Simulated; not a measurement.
## An input for CsCdBr3

```yaml
crystal:
  lattice:
    - [7.7280996003, 0.0, 0.0]
    - [-3.8640498002, 6.6927305768, 0.0]
    - [0.0, 0.0, 6.742]
  atoms:
    - { symbol: Cs, position: [0.3333333333, 0.6666666667, 0.6322725716] }
    - { symbol: Cs, position: [0.6666666667, 0.3333333333, 0.1322725716] }
    - { symbol: Cd, position: [0.0, 0.0, 0.3815003711] }
    - { symbol: Cd, position: [0.0, 0.0, 0.8815003711] }
    - { symbol: Br, position: [0.3338316263, 0.1669158132, 0.6315090191] }
    - { symbol: Br, position: [0.1669158132, 0.3338316263, 0.1315090191] }
    - { symbol: Br, position: [0.8330841868, 0.1669158132, 0.6315090191] }
    - { symbol: Br, position: [0.6661683737, 0.8330841868, 0.1315090191] }
    - { symbol: Br, position: [0.8330841868, 0.6661683737, 0.6315090191] }
    - { symbol: Br, position: [0.1669158132, 0.8330841868, 0.1315090191] }
kpoints:
  mp_grid: { grid: [4, 4, 4] }
scf:
  occupations: { method: fermi_dirac, width: 0.02 }
  max_iter: 80
hamiltonian:
  xc: pbe
  pseudopotentials: { kind: nc }
output:
  forces: true
  stress: true
  populations: true
  efg:
    quadrupole_moments_barn: { Cs: -0.00343, Br: 0.2579 }
    contact_densities: true
magnetization:
  spin_polarized: true
  spin_orbit: true
```

```sh
dft run input.yaml --threads 1 --pin off --max-ram 3072MiB --backend cpu --events-out ev --progress --plain --runs-dir out
```

(1) Does this calculation finish, and if not, why?

Answers

(1) The input was rejected before any iteration. The input holds spin-orbit coupling on scalar files. The program says:

```
Error: 3 input errors — fix all and re-run
  1. inconsistent input (magnetization.spin_orbit, magnetization.noncollinear): true requires noncollinear: true — spin–orbit coupling acts on 2-spinor wavefunctions; set both flags
  2. inconsistent input (magnetization.spin_orbit, hamiltonian.pseudopotentials.kind): true requires a fully-relativistic hamiltonian.pseudopotentials.kind (nc_fr or paw_fr), or kind: all_electron without datasets and paw, which then solves Dirac's equation on LAPW. paw_fr resolves this project's PAW files (source: dft) by j as it reads them
```

Against a sound input the change was `magnetization`: not typed → {spin_polarized: true, spin_orbit: true}; `hamiltonian.pseudopotentials`: {kind: paw} → {kind: nc}; `scf.max_iter`: not typed → 80.

With the sound settings the run converges and gives V_zz (10²¹ V/m²) Cs 2.78 (η 0.00), Cd -0.52 (η 0.00), Br -15.76 (η 0.39). These hold for the positions as typed, which a relaxation reached. Without spin–orbit coupling (the program notes it for Cd and Cs) the gradients can shift by some per cent, and by up to a factor of two, as the program warns.
